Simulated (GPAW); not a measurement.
Runs of GPAW 26.7.0 on AlGaAs2. It takes space group R3m (No. 160, trigonal). The conventional cell has a = 4.011 Å, b = 4.011 Å, c = 19.638 Å, α = 90.00°, β = 90.00°, γ = 120.00°. As (site symmetry 3m) has 3 Al at 2.45 Å and 1 Ga at 2.46 Å as nearest neighbours. As (site symmetry 3m) is surrounded by 1 Al at 2.46 Å and 3 Ga at 2.46 Å. Ga (site symmetry 3m) has 4 As at 2.46 Å as nearest neighbours. Al (site symmetry 3m) has 4 As at 2.45 to 2.46 Å as nearest neighbours. The cell comes from a database or a generator and needn't be the stable form of this composition.

```csv
task,level,potentials or basis,k mesh,cutoff (eV),maxiter,convergence,band path,band points,mesh quality,gap on the mesh (eV),pressure (GPa),largest force (eV/Å)
single point,LDA,"the program's PAW data sets (release 1.2.1) made for this functional, pw",6 × 6 × 6,450,120,default,-,-,not flagged,0.74,-1.4,0.02
band structure,LDA,"the program's PAW data sets (release 1.2.1) made for this functional, pw",5 × 5 × 5,600,150,-,"GLB1,BZGX,QFP1Z,LP",100,not flagged,(a),-1.4,0.02
band structure,PBEsol,"PAW data sets generated in the run's folder for this functional, pw",5 × 5 × 5,600,150,-,"GLB1,BZGX,QFP1Z,LP",100,not flagged,0.85,0.6,0.04
single point,PBEsol,"PAW data sets generated in the run's folder for this functional, pw",8 × 8 × 8,600,150,-,-,-,not flagged,0.86,0.5,(b)
```

Alike in all rows: no spin polarisation; cell as given; smearing fermi-dirac 0.05 eV.

**Question.** Fill in the values left out.

**Answer.** (a) 0.73; (b) 0.03.

Caveats: the cutoff is short for stress and forces, so pressures can be off by a GPa or more (some runs).

A k mesh can miss the band edges, and the runs leave out spin-orbit coupling on As, Ga.

Not every run made on this cell is shown here.

Wall-clock times with 4 atoms in the input: LDA single point, 38 s; PBEsol single point, 2 min; PBEsol band structure, 2.9 min; LDA band structure, 2.9 min. They ran on one thread of Arm Neoverse V2. The times give a sense of scale, and aren't a controlled comparison. The hosts were shared, so the times are rough.
